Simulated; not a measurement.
Crystal: CuCl2.

```xyz
3
Lattice="4.5206 0.0000 0.0000 0.0000 4.5206 0.0000 0.0000 0.0000 4.3177" Properties=species:S:1:pos:R:3 pbc="T T T"
Cu    0.0000    0.0000    0.0000
Cl    0.0000    2.2603    0.0000
Cl    2.2603    0.0000    0.0000
```

Measurements of this composition are mostly on another form, of space group No. 12.

* Program: an electronic-structure code
* Task: relaxation of cell and atoms
* Functional: PBEsol
* Potentials or basis: built-in PAW
* Cutoff: 420 eV (not typed: the program's choice for these potentials)
* k mesh: 6 × 6 × 6
* Occupations: fermi-dirac, width 0.05 eV
* Spin: no spin polarisation
* Hubbard terms: Cu d U = 6 eV

At the start: volume 29.41 Å³/atom.

Question: How do energy, volume and symmetry change on relaxing?

Answer: It ends after 4 steps and the volume is 28.94 Å³/atom (-1.6 %); space group P4/mmm (No. 123, to 0.05 Å).

Step by step:
```csv
step,energy change (eV),largest force (eV/Å),volume (Å³)
1,0.0000,0.0000,88.24
2,-0.0048,0.0000,87.55
3,-0.0066,0.0000,86.82
4,-0.0064,0.0000,86.82
```

Final structure:
```yaml
crystal:
  lattice:
    - [4.48054, 0.00000, 0.00000]
    - [0.00000, 4.48054, 0.00000]
    - [0.00000, 0.00000, 4.32456]
  atoms:
    - { symbol: Cu, position: [0.00000, 0.00000, 0.00000] }
    - { symbol: Cl, position: [0.00000, 0.50000, 0.00000] }
    - { symbol: Cl, position: [0.50000, 0.00000, 0.00000] }
```

Caveat: the plane-wave basis is chosen anew once the cell has moved, so the energies of steps on either side of that aren't comparable; this functional lacks dispersion, which binds the layers, so the pressure and a relaxed spacing across them are unreliable; an odd number of electrons without spin polarisation forces a metal; a magnetic or distorted state may lie lower; the run has no spin polarisation; U without spin polarisation on a metal has little footing; the PAW data sets come from PBE, with cores solved anew for the run's functional, which leaves a small shift of forces and pressure.

Time and hardware: the PBEsol+U cell relaxation behind this (3 atoms in its input) took 24 s of wall time on 2 threads of Intel Xeon at 2.5 GHz (Skylake/Cascade Lake), with a peak memory of 0.46 GiB. The command was `dft run input.yaml --threads 2 --pin off --max-ram 5632MiB --backend cpu --events-out ev --progress --plain --runs-dir out`. The host was shared with other jobs. The program was a development build.
